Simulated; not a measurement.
**Notes on CoP$_{2}$**

```
CELL_PARAMETERS angstrom
5.48684 0.00000 0.00000
0.00000 5.48487 0.00000
-2.31968 0.00000 5.04102
ATOMIC_POSITIONS crystal
P 0.33830 0.37213 0.18196
P 0.66170 0.87213 0.31804
P 0.66170 0.62787 0.81804
P 0.33830 0.12787 0.68196
Co 0.27079 0.00124 0.28585
Co 0.72921 0.50124 0.21415
Co 0.72921 0.99876 0.71415
Co 0.27079 0.49876 0.78585
P 0.15899 0.62666 0.36478
P 0.84101 0.12666 0.13522
P 0.84101 0.37334 0.63522
P 0.15899 0.87334 0.86478
```

Single point with r2SCAN, no spin polarisation. Cutoff 500 eV, PAW datasets, 5×5×5 Γ-centred k mesh, cold filling (width 0.0129 eV).

Problem. What does the stress say?

Solution. The pressure is 4.2 GPa (compression positive), so with the atoms held at these fractions the cell would first expand. The principal stresses 3.5, 4.3, 4.8 GPa differ, so its shape would change too.

Problem. Where is the largest force?

Solution. The largest is on P2 (and as large on other atoms): 0.27 eV/Å, components (-0.21, -0.08, 0.15). It makes 53° with the line to a nearest neighbour, Co7 at 2.18 Å.

Problem. What is the character of the valence top and the conduction bottom?

Solution. Within 0.7 eV of the edges, the states project mainly on Co d (49 %) and P p (44 %) below the gap and on Co d (48 %) and P p (42 %) above it.

Problem. Is there a gap, and of what kind?

Solution. The gap is 0.46 eV, indirect (the least direct gap found is 0.47 eV).

Problem. Which element gives electrons and which takes them?

Solution. Bader charges in e: Co +0.18, P -0.09. In the mean Co gives up most and P takes most.

Problem. What is the formation energy?

Solution. -0.52 eV an atom against the elements' usual phases (free molecules for gases, crystals otherwise, with no correction for O₂ or N₂), so it is bound against them; other compounds may still compete. Relaxing would lower it.

Origin: a database entry at a rescaled volume. Caveats: no spin polarisation, so a magnetic state may lie lower.

It took 3.3 min on 1 thread of Intel(R) Xeon(R) Platinum 8488C (Sapphire Rapids), with other jobs on the host, peak memory 1.1 GiB, starting from a saved density. The time holds forces, stress, Bader, DOS, bands, ELF.
